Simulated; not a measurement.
# ScTaN2 (P6_3/mmc): one cell, many starting occupations (series 2), part 2 of 2

DFT+U has many self-consistent solutions. How far apart do the states of ScTaN2 (P6_3/mmc) lie when only the starting occupations change? Cell and atoms stay fixed.

DFT PBE+U (U_eff = 1 eV on Ta d), plane waves, PAW, no spin–orbit coupling unless a run says so. The steps go on from the part before.

## Step 5: Random orbitals: fully mixed, one electron fewer

Contents of input.yaml:

```yaml
crystal:
  lattice:
    - [3.06307411, 0.0, 0.0]
    - [-1.53153705, 2.65269999, 0.0]
    - [0.0, 0.0, 10.62309831]
  atoms:
    - { symbol: "N", position: [0.6666666667, 0.3333333333, 0.12426188] }
    - { symbol: "N", position: [0.3333333333, 0.6666666667, 0.87573812] }
    - { symbol: "N", position: [0.3333333333, 0.6666666667, 0.62426188] }
    - { symbol: "N", position: [0.6666666667, 0.3333333333, 0.37573812] }
    - { symbol: Sc, position: [0.0, 0.0, 0.5] }
    - { symbol: Sc, position: [0.0, 0.0, 0.0] }
    - { symbol: Ta, position: [0.6666666667, 0.3333333333, 0.75], spin: 1.0 }
    - { symbol: Ta, position: [0.3333333333, 0.6666666667, 0.25], spin: -1.0 }
basis:
  ecutwfc: 420
  ecutrho_ratio: 4
kpoints:
  mp_grid: { grid: [7, 7, 2] }
hamiltonian:
  xc: pbe
  hubbard:
    sites:
      - { site: 6, l: d, u_eff: 1.0, starting_ns: [{ spin: up, occupation_matrix: s6up }, { spin: down, occupation_matrix: s6down }] }
      - { site: 7, l: d, u_eff: 1.0, starting_ns: [{ spin: up, occupation_matrix: s7up }, { spin: down, occupation_matrix: s7down }] }
    occupation_matrices:
      s6up:
        matrix:
          - [0.31882, 0.03735, 0.01067, 0.4002, 0.18142]
          - [0.03735, 0.02467, 0.00133, 0.05003, 0.02268]
          - [0.01067, 0.00133, 0.02038, 0.01429, 0.00648]
          - [0.4002, 0.05003, 0.01429, 0.55598, 0.24298]
          - [0.18142, 0.02268, 0.00648, 0.24298, 0.13015]
      s6down:
        matrix:
          - [0.02, 0.0, 0.0, 0.0, 0.0]
          - [0.0, 0.02, 0.0, 0.0, 0.0]
          - [0.0, 0.0, 0.02, 0.0, 0.0]
          - [0.0, 0.0, 0.0, 0.02, 0.0]
          - [0.0, 0.0, 0.0, 0.0, 0.02]
      s7up:
        matrix:
          - [0.02, 0.0, 0.0, 0.0, 0.0]
          - [0.0, 0.02, 0.0, 0.0, 0.0]
          - [0.0, 0.0, 0.02, 0.0, 0.0]
          - [0.0, 0.0, 0.0, 0.02, 0.0]
          - [0.0, 0.0, 0.0, 0.0, 0.02]
      s7down:
        matrix:
          - [0.02038, -0.00957, -0.01072, 0.01034, 0.00708]
          - [-0.00957, 0.25929, 0.26801, -0.25844, -0.17708]
          - [-0.01072, 0.26801, 0.32017, -0.28945, -0.19833]
          - [0.01034, -0.25844, -0.28945, 0.29911, 0.19124]
          - [0.00708, -0.17708, -0.19833, 0.19124, 0.15104]
    ns_hold: { iters: 12 }
scf:
  occupations: { method: gaussian, width: 0.05 }
  lower_state_search: "off"
  max_iter: 150
output:
  forces: true
  stress: true
  eigenvalues: true
  populations: true
  hubbard: { sites: [{ site: 6, l: d }, { site: 7, l: d }] }
magnetization:
  spin_polarized: true
```

The typed matrices are held for 12 cycles.

Started as:

```sh
> dft run input.yaml --threads 4 --pin off --max-ram 6144MiB --backend cpu --events-out ev --progress --plain --runs-dir out
```

The program printed, shortened:

```text
Warning: crystal.symmetry: narrowed to the stabiliser of the occupation matrices — unitary ops 12 → 1, anti-unitary 12 → 0; lowered by the specified shells (site 6, l: d), (site 7, l: d); largest admitted image defect 2.2e-16, smallest excluded 3.9e-1 — at a splitting's scale: the group [...]
Warning: RAYON_NUM_THREADS=4 ignored (pool sized by the plan → 4); use --threads N
N: projections on atomic orbitals take those of the free atom [He] 2s2 2p3, of charge +0.00 (hamiltonian.pseudopotentials.projection_atoms); the dataset's partial waves leave at most 9.3e-9 of an orbital's norm unspanned inside its sphere
Sc: projections on atomic orbitals take those of the free atom [Ne] 3s2 3p6 3d1 4s2, of charge +0.00 (hamiltonian.pseudopotentials.projection_atoms); the dataset's partial waves leave at most 3.7e-7 of an orbital's norm unspanned inside its sphere
Ta: projections on atomic orbitals take those of the free atom [Kr 4d10 4f14] 5s2 5p6 5d3 6s2, of charge +0.00 (hamiltonian.pseudopotentials.projection_atoms); the dataset's partial waves leave at most 6.0e-5 of an orbital's norm unspanned inside its sphere
[...]
Pseudopotentials: kind: paw
Pseudopotential: N, paw, valence charge 5, recommended cutoff 420 eV (normal), N.paw
[...]
WARN: the starting moments were not kept: the SCF closed with an absolute magnetisation of 1.3e-5 μB, where they sum to 2 μB in size (2 sites). That is at most 0.1 of that sum. Measured as dr2_m measures the in/out step, that magnetisation stands 1.1e-11 eV from none, at or under the [...]
WARN: hamiltonian.hubbard: on 2 of 4 specified blocks the occupation matrix of this SCF's result fails the test of the specified filling. At site 6 ↑ (sites count from 0 in the list of atoms of the cell that this SCF solves) the least filled combination of the orbitals specified full has [...]
     4     Sc     10.2239    -0.0000
     5     Sc     10.2239    -0.0000
     6     Ta     12.1451     0.0000
     7     Ta     12.1451    -0.0000
  spilling = 0.003925 (of n_electrons = 68.000000)
--- Occupation matrices: 2 shells (run DFT+U table (all-electron-ortho-atomic); ε = 4.54e-4) ---
  Ta6 d_5D: site group D3h (-6m2)
  Ta6 d_5D up     Tr n = 1.8655  λ = 0.301 0.301 0.403 0.403 0.458  [2× xz 0.50 E''(1.00) | 2× x2-y2 0.50 E'(1.00) | z2 1.00 A1'(1.00)]
  Ta6 d_5D dn     Tr n = 1.8655  λ = 0.301 0.301 0.403 0.403 0.458  [2× xz 0.50 E''(1.00) | 2× x2-y2 0.50 E'(1.00) | z2 1.00 A1'(1.00)]
  specified occupation → Ta6 d_5D up: matrix, ‖Δ‖_F = 0.8865, Tr Δ = -0.8155, displaced = 0.9588, d_λ = 0.8445; orbital distance = 1.1709
  specified occupation → Ta6 d_5D dn: matrix, ‖Δ‖_F = 0.8018, Tr Δ = -1.7655, displaced = 0.8828, d_λ = 0.8018; orbital distance = 0.0000
  Ta7 d_5D: site group D3h (-6m2)
  Ta7 d_5D up     Tr n = 1.8655  λ = 0.301 0.301 0.403 0.403 0.458  [2× xz 0.50 E''(1.00) | 2× x2-y2 0.50 E'(1.00) | z2 1.00 A1'(1.00)]
  Ta7 d_5D dn     Tr n = 1.8655  λ = 0.301 0.301 0.403 0.403 0.458  [2× xz 0.50 E''(1.00) | 2× x2-y2 0.50 E'(1.00) | z2 1.00 A1'(1.00)]
  specified occupation → Ta7 d_5D up: matrix, ‖Δ‖_F = 0.8018, Tr Δ = -1.7655, displaced = 0.8828, d_λ = 0.8018; orbital distance = 0.0000
  specified occupation → Ta7 d_5D dn: matrix, ‖Δ‖_F = 0.9633, Tr Δ = -0.8155, displaced = 1.0354, d_λ = 0.8445; orbital distance = 1.4139
  Tr n, λ and their labels are of the run-group-symmetrised matrices; stabiliser: 48 of 48 elements of G0×{1,Θ} (closed), max defect 2.3e-6 at τ = 9.6e-5
```

It took 40 s on 4 threads of Arm Neoverse V2, shared host; peak memory 0.71 GiB.

End state: no gap, pressure 1.9 GPa, no moment over 0.05 μB in any sphere, largest force component 0.05 eV/Å, 1 symmetry operation imposed. The program reports that the typed filling wasn't kept.

How the shells are filled (orbitals counted by the eigenvalues of the occupation matrices):

| shell | channel | electrons | over 0.8 | 0.2 to 0.8 | under 0.2 |
| --- | --- | --- | --- | --- | --- |
| Ta 5d (atom 7) | up | 1.87 | 0 | 5 | 0 |
| Ta 5d (atom 7) | down | 1.87 | 0 | 5 | 0 |

## Step 6: Random orbitals: drawn by pairs, first filling

Changes to input.yaml since step 5:

```diff
@@ -12,4 +12,4 @@
     - { symbol: Sc, position: [0.0, 0.0, 0.0] }
-    - { symbol: Ta, position: [0.6666666667, 0.3333333333, 0.75], spin: 1.0 }
-    - { symbol: Ta, position: [0.3333333333, 0.6666666667, 0.25], spin: -1.0 }
+    - { symbol: Ta, position: [0.6666666667, 0.3333333333, 0.75], spin: 2.0 }
+    - { symbol: Ta, position: [0.3333333333, 0.6666666667, 0.25], spin: -2.0 }
 basis:
@@ -28,7 +28,7 @@
         matrix:
-          - [0.31882, 0.03735, 0.01067, 0.4002, 0.18142]
-          - [0.03735, 0.02467, 0.00133, 0.05003, 0.02268]
-          - [0.01067, 0.00133, 0.02038, 0.01429, 0.00648]
-          - [0.4002, 0.05003, 0.01429, 0.55598, 0.24298]
-          - [0.18142, 0.02268, 0.00648, 0.24298, 0.13015]
+          - [0.02, 0.0, 0.0, 0.0, 0.0]
+          - [0.0, 0.02, 0.0, 0.0, 0.0]
+          - [0.0, 0.0, 0.25587, -0.41042, 0.0]
+          - [0.0, 0.0, -0.41042, 0.73413, 0.0]
+          - [0.0, 0.0, 0.0, 0.0, 0.97]
       s6down:
@@ -49,7 +49,7 @@
         matrix:
-          - [0.02038, -0.00957, -0.01072, 0.01034, 0.00708]
-          - [-0.00957, 0.25929, 0.26801, -0.25844, -0.17708]
-          - [-0.01072, 0.26801, 0.32017, -0.28945, -0.19833]
-          - [0.01034, -0.25844, -0.28945, 0.29911, 0.19124]
-          - [0.00708, -0.17708, -0.19833, 0.19124, 0.15104]
+          - [0.02, 0.0, 0.0, 0.0, 0.0]
+          - [0.0, 0.97, 0.0, 0.0, 0.0]
+          - [0.0, 0.0, 0.02, 0.0, 0.0]
+          - [0.0, 0.0, 0.0, 0.02, 0.0]
+          - [0.0, 0.0, 0.0, 0.0, 0.97]
     ns_hold: { iters: 12 }
```

The typed matrices put 0.97 on the chosen orbitals and 0.02 on the others, and are held for 12 cycles.

Started as:

```sh
> dft run input.yaml --threads 4 --pin off --max-ram 6144MiB --backend cpu --events-out ev --progress --plain --runs-dir out
```

The program printed, shortened:

```text
Warning: crystal.symmetry: narrowed to the stabiliser of the occupation matrices — unitary ops 12 → 2, anti-unitary 12 → 0; lowered by the specified shells (site 6, l: d), (site 7, l: d); largest admitted image defect 3.6e-9, smallest excluded 7.1e-1 — at a splitting's scale: the group [...]
Warning: RAYON_NUM_THREADS=4 ignored (pool sized by the plan → 4); use --threads N
N: projections on atomic orbitals take those of the free atom [He] 2s2 2p3, of charge +0.00 (hamiltonian.pseudopotentials.projection_atoms); the dataset's partial waves leave at most 9.3e-9 of an orbital's norm unspanned inside its sphere
Sc: projections on atomic orbitals take those of the free atom [Ne] 3s2 3p6 3d1 4s2, of charge +0.00 (hamiltonian.pseudopotentials.projection_atoms); the dataset's partial waves leave at most 3.7e-7 of an orbital's norm unspanned inside its sphere
Ta: projections on atomic orbitals take those of the free atom [Kr 4d10 4f14] 5s2 5p6 5d3 6s2, of charge +0.00 (hamiltonian.pseudopotentials.projection_atoms); the dataset's partial waves leave at most 6.0e-5 of an orbital's norm unspanned inside its sphere
[...]
[... 2 set-up lines as earlier in the session ...]
[...]
WARN: the starting moments were not kept: the SCF closed with an absolute magnetisation of 3.8e-6 μB, where they sum to 4 μB in size (2 sites). That is at most 0.1 of that sum. Measured as dr2_m measures the in/out step, that magnetisation stands 1.3e-12 eV from none, at or under the [...]
WARN: hamiltonian.hubbard: on 2 of 4 specified blocks the occupation matrix of this SCF's result fails the test of the specified filling. At site 6 ↑ (sites count from 0 in the list of atoms of the cell that this SCF solves) the least filled combination of the orbitals specified full has [...]
     4     Sc     10.2239     0.0000
     5     Sc     10.2239     0.0000
     6     Ta     12.1451     0.0000
     7     Ta     12.1452    -0.0000
  spilling = 0.003925 (of n_electrons = 68.000000)
--- Occupation matrices: 2 shells (run DFT+U table (all-electron-ortho-atomic); ε = 2.65e-4) ---
  Ta6 d_5D: site group D3h (-6m2)
  Ta6 d_5D up     Tr n = 1.8655  λ = 0.301 0.301 0.403 0.403 0.458  [2× xz 0.50 E''(1.00) | 2× x2-y2 0.50 E'(1.00) | z2 1.00 A1'(1.00)]
  Ta6 d_5D dn     Tr n = 1.8655  λ = 0.301 0.301 0.403 0.403 0.458  [2× xz 0.50 E''(1.00) | 2× x2-y2 0.50 E'(1.00) | z2 1.00 A1'(1.00)]
  specified occupation → Ta6 d_5D up: matrix, ‖Δ‖_F = 1.0203, Tr Δ = +0.1345, displaced = 1.0945, d_λ = 0.9424; orbital distance = 1.3222
  specified occupation → Ta6 d_5D dn: matrix, ‖Δ‖_F = 0.8018, Tr Δ = -1.7655, displaced = 0.8828, d_λ = 0.8018; orbital distance = 0.0000
  Ta7 d_5D: site group D3h (-6m2)
  Ta7 d_5D up     Tr n = 1.8655  λ = 0.301 0.301 0.403 0.403 0.458  [2× xz 0.50 E''(1.00) | 2× x2-y2 0.50 E'(1.00) | z2 1.00 A1'(1.00)]
  Ta7 d_5D dn     Tr n = 1.8655  λ = 0.301 0.301 0.403 0.403 0.458  [2× xz 0.50 E''(1.00) | 2× x2-y2 0.50 E'(1.00) | z2 1.00 A1'(1.00)]
  specified occupation → Ta7 d_5D up: matrix, ‖Δ‖_F = 0.8018, Tr Δ = -1.7655, displaced = 0.8828, d_λ = 0.8018; orbital distance = 0.0000
  specified occupation → Ta7 d_5D dn: matrix, ‖Δ‖_F = 1.0894, Tr Δ = +0.1345, displaced = 1.1690, d_λ = 0.9424; orbital distance = 1.5811
  Tr n, λ and their labels are of the run-group-symmetrised matrices; stabiliser: 48 of 48 elements of G0×{1,Θ} (closed), max defect 2.5e-6 at τ = 5.6e-5
```

Wall time 23 s (4 threads of Arm Neoverse V2, shared host); peak memory 0.6 GiB.

End state: no gap, pressure 1.9 GPa, no moment over 0.05 μB in any sphere, largest force component 0.05 eV/Å, 2 symmetry operations imposed. The program reports that the typed filling wasn't kept.

How the shells are filled (orbitals counted by the eigenvalues of the occupation matrices):

| shell | channel | electrons | over 0.8 | 0.2 to 0.8 | under 0.2 |
| --- | --- | --- | --- | --- | --- |
| Ta 5d (atom 7) | up | 1.87 | 0 | 5 | 0 |
| Ta 5d (atom 7) | down | 1.87 | 0 | 5 | 0 |

## Step 7: The states in order of energy

The summary covers parts 1 to 2.

Energies count from the lowest free state and have the smearing extrapolated to zero.

| start | energy (meV/atom) | gap (eV) | pressure (GPa) | largest moment (μB) | SCF cycles | time |
| --- | --- | --- | --- | --- | --- | --- |
| from atoms, symmetry kept, no search (earlier series) | 0.0 | metal | 1.9 | 0.00 | 15 | 7.1 s |
| random orbitals: fully mixed, one electron fewer | 0.0 | metal | 1.9 | 0.00 | 25 | 40 s |
| random orbitals: single harmonics, first filling | 0.0 | metal | 1.9 | 0.00 | 25 | 23 s |
| random orbitals: drawn by pairs, first filling | 0.0 | metal | 1.9 | 0.00 | 25 | 23 s |
| random orbitals: fully mixed, first filling | 0.0 | metal | 1.9 | 0.00 | 24 | 34 s |
| random orbitals: single harmonics, second filling | 0.0 | metal | 1.9 | 0.00 | 16 | 13 s |

The 6 free runs end within about 1 meV/atom of each other. The lowest state found need not be the ground state, and the geometry wasn't relaxed for any of them. Spin–orbit coupling is left out.
